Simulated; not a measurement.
The system is ZrO2.

```xyz
6
Lattice="3.5961 0.0000 0.0000 0.0000 3.5961 0.0000 0.0000 0.0000 5.1770" Properties=species:S:1:pos:R:3 pbc="T T T"
Zr    1.7980    1.7980    2.5885
Zr    0.0000    0.0000    0.0000
O     1.7980    0.0000    4.1261
O     1.7980    0.0000    1.5376
O     0.0000    1.7980    3.6394
O     0.0000    1.7980    1.0509
```

* Program: an electronic-structure code
* Task: relaxation of cell and atoms
* Functional: revPBE
* Potentials or basis: built-in PAW
* Cutoff: 420 eV (not typed: the program's choice for these potentials)
* k mesh: 7 × 7 × 5
* Occupations: fermi-dirac, width 0.05 eV
* Spin: no spin polarisation

At the start: volume 11.16 Å³/atom.

Q: How do energy, volume and symmetry change on relaxing?

A: It ends after 10 steps and the volume is 11.80 Å³/atom (+5.7 %); space group P4_2/nmc (No. 137, to 0.05 Å).

Step by step:
```csv
step,energy change (eV),largest force (eV/Å),volume (Å³)
1,0.0000,0.0415,66.95
2,-0.0622,0.2162,70.19
3,-0.0693,0.1241,70.07
4,-0.0783,0.0830,69.99
5,-0.0836,0.0167,70.46
6,-0.0836,0.0001,70.49
7,-0.1045,0.0025,70.49
8,-0.1040,0.0006,70.74
9,-0.1038,0.0001,70.77
10,-0.1051,0.0002,70.77
```

Final structure:
```
Zr O
1.0
     3.63860    0.00000    0.00000
     0.00000    3.63860    0.00000
     0.00000    0.00000    5.34556
Zr O
2 4
Cartesian
  1.8193 1.8193 2.6728
  0.0000 0.0000 0.0000
  1.8193 0.0000 4.3421
  1.8193 0.0000 1.6693
  0.0000 1.8193 3.6763
  0.0000 1.8193 1.0035
```

Caveat: the plane-wave basis is chosen anew once the cell has moved, so the energies of steps on either side of that aren't comparable; the pressure holds a Pulay correction of +0.6 GPa for the finite cutoff; the PAW data sets come from PBE, with cores solved anew for the run's functional, which leaves a small shift of forces and pressure.

Run time: the revPBE cell relaxation behind this (6 atoms in its input) needed 8.6 s of wall time on 2 threads of Intel Xeon 6975P-C (Granite Rapids), with a peak memory of 0.44 GiB. Command: `dft run input.yaml --threads 2 --pin off --max-ram 5632MiB --backend cpu --events-out ev --progress --plain --runs-dir out`. The host was shared, so the time is rough. The program was a development build.
